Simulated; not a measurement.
**Property card for SrCrO3**

All numbers below come from an electronic-structure code, DFT PBE+U, scalar-relativistic, plane waves, PAW.

Settings: cutoff 420 eV, Γ-centred mesh 10×10×10 on the computed 5-atom cell, Gaussian smearing of 0.10 eV; U_eff Cr 3.70 eV on the d shells (Löwdin-orthogonalised atomic orbitals); collinear spin from starting moments 0 2.17 -0.14 -0.14 -0.14 μB.

The structure is relaxed at this level of theory with its symmetry kept. Whether it is the stable form of this composition wasn't checked.

```cif
data_structure
_symmetry_space_group_name_H-M 'P 1'
_symmetry_Int_Tables_number 1
_cell_length_a 3.8746
_cell_length_b 3.8746
_cell_length_c 3.8746
_cell_angle_alpha 90.000
_cell_angle_beta 90.000
_cell_angle_gamma 90.000
_cell_volume 58.17
loop_
_atom_site_label
_atom_site_type_symbol
_atom_site_fract_x
_atom_site_fract_y
_atom_site_fract_z
_atom_site_occupancy
Sr1 Sr 0.50000 0.50000 0.50000 1
Cr1 Cr 0.00000 0.00000 0.00000 1
O1 O 0.50000 0.00000 0.00000 1
O2 O 0.00000 0.50000 0.00000 1
O3 O 0.00000 0.00000 0.50000 1
```

```json
{"Space group": "Pm-3m (No. 221)", "Volume per atom": "11.63 Å³", "Kohn–Sham band gap": "none (metal)", "Density of states at the Fermi level": "5.36 states/eV per cell", "Löwdin character within 0.5 eV of the Fermi level": "O 2p 63 %, Cr 3d 32 %", "Bulk modulus": "146 GPa", "Its pressure derivative": "4.9", "Bader charges (e)": "Sr (1 in the cell) 1.59, Cr (1 in the cell) 1.97, O (3 in the cell) -1.19", "Total moment": "2.00 μB per cell", "Site moments (μB; atoms counted from 1 over the whole cell)": "Cr (atom 2) 1.97, O (atom 3) -0.12, O (atom 4) -0.12, O (atom 5) -0.12"}
```

The state reached may not be the lowest one.

Only this magnetic start was tried.

Symmetry holds off the tilts and polar distortions that many cubic perovskites undergo.

Cost: 6 runs of about 25 core-minutes in all, on Arm Neoverse V2 (shared hosts).